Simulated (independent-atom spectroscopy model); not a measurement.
Simulated without chemical shifts from Dirac-Slater cross sections, dipole angular factors and TPP-2M paths; analyser transmission is flat. The TPP-2M gap parameter is set to 0, which shortens the paths if the solid is an insulator. At this photon energy non-dipole terms are ignored and TPP-2M is extrapolated. Listed are full shells bound by more than 14 eV, with kinetic energy above 150 eV and area above 1 % of the strongest (a doublet is listed only if both partners pass the cuts on binding and kinetic energy, and then whole if its stronger partner passes 1 %); Auger lines and the 2s levels of N, O and F are left out, and shallow levels are bands in real solids. Conditions: photon energy 9251.7 eV, 45° between source and analyser; density 6.406 g/cm³.

Question: Every element of the compound shows at least one peak. Which elements are present, and in what ratio?

```
binding energy (eV)  relative intensity
               22.0                 2.3
               32.0                 1.1
              127.7                 4.3
              133.0                 3.2
              141.2                 2.5
              146.2                 1.4
              204.7                 3.7
              257.0                10.3
              284.0                 6.2
              360.0                 6.5
             1127.5                20.2
             1158.6                14.8
             1323.6                16.2
             1359.1                 9.0
             1481.0                42.8
             1527.0                21.2
             1614.0                25.3
             1800.0                23.1
             6977.0               100.0
             7617.0                46.8
             8052.0                21.8
```

In this model the signal per atom, relative to the largest, is 1.00 for the peak at 6977.0, 0.212 for the peak at 1527.0.

Answer: EuAs. Assignments: 22.0 Eu 5p, 32.0 Eu 5s, 127.7 Eu 4d5/2, 133.0 Eu 4d3/2, 141.2 As 3p3/2, 146.2 As 3p1/2, 204.7 As 3s, 257.0 Eu 4p3/2, 284.0 Eu 4p1/2, 360.0 Eu 4s, 1127.5 Eu 3d5/2, 1158.6 Eu 3d3/2, 1323.6 As 2p3/2, 1359.1 As 2p1/2, 1481.0 Eu 3p3/2, 1527.0 As 2s, 1614.0 Eu 3p1/2, 1800.0 Eu 3s, 6977.0 Eu 2p3/2, 7617.0 Eu 2p1/2, 8052.0 Eu 2s. Intensity over signal per atom gives Eu 100.0/1.00 ≈ 100, As 21.2/0.212 ≈ 100, in the ratio 1 : 1.
